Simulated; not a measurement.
Sr3ScB3O9: field gradients at two levels of theory

Cell: an entry of the Crystallography Open Database (COD) whose atoms were relaxed with PBE, the cell held.

```
Sr Sc B O
1.0
     6.06750    3.50307    3.06133
    -6.06750    3.50307    3.06133
     0.00000   -7.00615    3.06133
Sr Sc B O
6 2 6 18
Direct
  0.34887 0.73872 0.83804
  0.83804 0.34887 0.73872
  0.73872 0.83804 0.34887
  0.65113 0.26128 0.16196
  0.16196 0.65113 0.26128
  0.26128 0.16196 0.65113
  0.50000 0.50000 0.50000
  0.00000 0.00000 0.00000
  0.96027 0.71010 0.62968
  0.62968 0.96027 0.71010
  0.71010 0.62968 0.96027
  0.03973 0.28990 0.37032
  0.37032 0.03973 0.28990
  0.28990 0.37032 0.03973
  0.01656 0.73967 0.82681
  0.82681 0.01656 0.73967
  0.73967 0.82681 0.01656
  0.98344 0.26033 0.17319
  0.17319 0.98344 0.26033
  0.26033 0.17319 0.98344
  0.19074 0.44553 0.92055
  0.92055 0.19074 0.44553
  0.44553 0.92055 0.19074
  0.80926 0.55447 0.07945
  0.07945 0.80926 0.55447
  0.55447 0.07945 0.80926
  0.43344 0.49312 0.21551
  0.21551 0.43344 0.49312
  0.49312 0.21551 0.43344
  0.56656 0.50688 0.78449
  0.78449 0.56656 0.50688
  0.50688 0.78449 0.56656
```

Atoms are numbered from 1 in the order listed; like atoms form one site, named after its first atom.

First run. Level of theory: DFT, PBE, plane waves and PAW, scalar-relativistic, 420 eV cutoff, Γ-centred 3×3×3 k-points, Fermi–Dirac smearing 0.02 eV.

```
site  atom  V_zz (10²¹ V/m²)     η
  Sr     1             -4.41  0.51
 Sc7     7              1.33  0.00
 Sc8     8             -1.09  0.00
   B     9              2.56  0.17
 O15    15             -5.83  0.76
 O21    21             -6.20  0.45
 O27    27             -5.58  0.80
```

Second run. The same atoms and settings, except that the gradients are read without the response of the frozen cores to their surroundings (frozen_core: stored), which the first run includes.

**Question.** Given the first result, estimate the second.

**Answer.** 

```csv
site,atom,V_zz,η,change of V_zz
Sr,1,-4.30,0.51,+0.11
Sc7,7,1.33,0.00,0.00
Sc8,8,-1.07,0.00,+0.02
B,9,2.63,0.17,+0.07
O15,15,-5.99,0.76,-0.16
O21,21,-6.37,0.46,-0.17
O27,27,-5.73,0.81,-0.15
```

The largest change of V_zz is on O21, from -6.20 to -6.37. In per cent, |V_zz| changes by -2 on Sr, -1 to 0 on Sc, +3 on B, +3 on O (all sites that start above 0.5).

Without spin–orbit coupling (the program notes it for Sr) the gradients can shift by some per cent, and by up to a factor of two, as the program warns.

Run times: of two timed runs behind this (inputs of 32 atoms), the shorter needed 39 s of wall time and the longer 2.3 min, on one thread of Arm Neoverse V2. Launch command: `dft run input.yaml --threads 1 --pin off --max-ram 3072MiB --backend cpu --events-out ev --progress --plain --runs-dir out`. The hosts were shared with other jobs. The program was a development build.
